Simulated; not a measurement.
Runs of the program on BW2. The structure is tetragonal, space group I4/mcm (No. 140). The conventional cell has a = 5.568 Å, b = 5.568 Å, c = 4.744 Å, α = 90.00°, β = 90.00°, γ = 90.00°. W (site symmetry m2m) is surrounded by 4 B at 2.38 Å and 3 W at 2.66 to 2.69 Å. B (site symmetry 422) has 2 B at 2.37 Å and 8 W at 2.38 Å as nearest neighbours.

```tsv
task	level	cell	k mesh	cutoff (eV)	points for each segment of the path	gap on the mesh (eV)	pressure (GPa)	relaxed volume (Å³/atom)	largest force (eV/Å)
relaxation of cell and atoms	LDA	relaxed	7 × 7 × 7	420	-	none	0.0	(c)	-
band structure	r2SCAN	as given	5 × 5 × 5	500	14	none	0.2	-	0.14
band structure	LDA	as given	5 × 5 × 5	420	14	none	-9.2	-	0.12
band structure	BLYP	as given	5 × 5 × 5	420	14	none	(a)	-	0.09
relaxation of cell and atoms	r2SCAN	relaxed	7 × 7 × 7	500	-	none	0.0	(b)	-
```

Alike in all rows: potentials or basis built-in PAW; no spin polarisation; smearing fermi-dirac 0.05 eV.

Problem. Estimate the missing entries.

Solution. (a) 15.4; (b) 12.26; (c) 11.93.

Caveats: the PAW data sets come from PBE, with cores solved anew for the run's functional, which leaves a small shift of forces and pressure; the plane-wave basis is chosen anew once the cell has moved, so the energies of steps on either side of that aren't comparable (some runs); the potentials were made for another functional, which shifts forces and pressure (some runs).

A k mesh can miss the band edges, and the runs leave out spin-orbit coupling on W.

A gap of «none» marks a metal or a gap under the smearing width.

Not every run made on this cell is shown here.

Wall times with 6 atoms in the input: BLYP band structure, 12 s; LDA cell relaxation, 14 s; LDA band structure, 19 s; r2SCAN cell relaxation, 33 s; r2SCAN band structure, 38 s. They ran on 2 threads of AMD EPYC 7R43 (Zen 3) or Arm Neoverse N1. Launch command: `dft run input.yaml --threads 2 --pin off --max-ram 5632MiB --backend cpu --events-out ev --progress --plain --runs-dir out`. This isn't a like-for-like benchmark. The hosts were shared with other jobs. The program was a development build.
